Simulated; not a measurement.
Al₃Ni₂: comparing deformations

The calculation used an electronic-structure code, DFT PBE, scalar-relativistic, plane waves, PAW. Settings: plane waves to 420 eV, k-mesh 15×15×10 (Γ-centred), Gaussian smearing 0.15 eV. No spin polarisation. A magnetic state may lie lower. Energies are free energies at this smearing, counted from the undisturbed cell; pressure is positive in compression.

Zero of the scan (relaxed at this level):

```
Al Ni
1.0
     4.04274    0.00000    0.00000
    -2.02137    3.50112    0.00000
     0.00000    0.00000    4.90537
Al Ni
3 2
Direct
  0.00000 0.00000 0.00000
  0.33333 0.66667 0.64762
  0.66667 0.33333 0.35238
  0.33333 0.66667 0.14658
  0.66667 0.33333 0.85342
```

The cell is strained by ε times a Voigt pattern (xx, yy, zz, yz, xz, xy; engineering shear) with fractional coordinates fixed. τ = (1/V0) dE/dε comes from the stress tensor. Of each scan, only the three points used here are listed.

```
           pattern        ε  τ (GPa)
(1, 1, 0, 0, 0, 0)  -0.0250   -17.92
(1, 1, 0, 0, 0, 0)   0.0000    -0.04
(1, 1, 0, 0, 0, 0)   0.0250    14.53
(0, 1, 0, 0, 0, 0)  -0.0200    -5.41
(0, 1, 0, 0, 0, 0)   0.0000    -0.02
(0, 1, 0, 0, 0, 0)   0.0100     2.37
```

Question: Which constants do the scans give, and which deformation costs least for the same size of strain tensor?

Answer: The slope dτ/dε at zero (parabola through three points) is pᵀCp: (1, 1, 0, 0, 0, 0) gives C11 + C22 + 2 C12 = 649 GPa; (0, 1, 0, 0, 0, 0) gives C22 = 249 GPa. The size of the strain tensor, ε:ε, is ε² times 2.0, 1.0. Per unit of it the stiffnesses are 324, 249 GPa, so (0, 1, 0, 0, 0, 0) is the softest of these: at ε:ε = (1 %)² the quadratic term costs 1.08 meV/atom against 1.41 for the stiffest. These are clamped-ion values.

Forces appear on the atoms along this scan, and letting them relax would lower the energy and soften the response. In a metal these slopes depend on the k mesh and the smearing.

Timing: 15 of the runs behind this (PBE single point; inputs of 5 atoms) took 20 to 68 s of wall time each (median 30 s), on one thread (processor not recorded). The program was a development build.
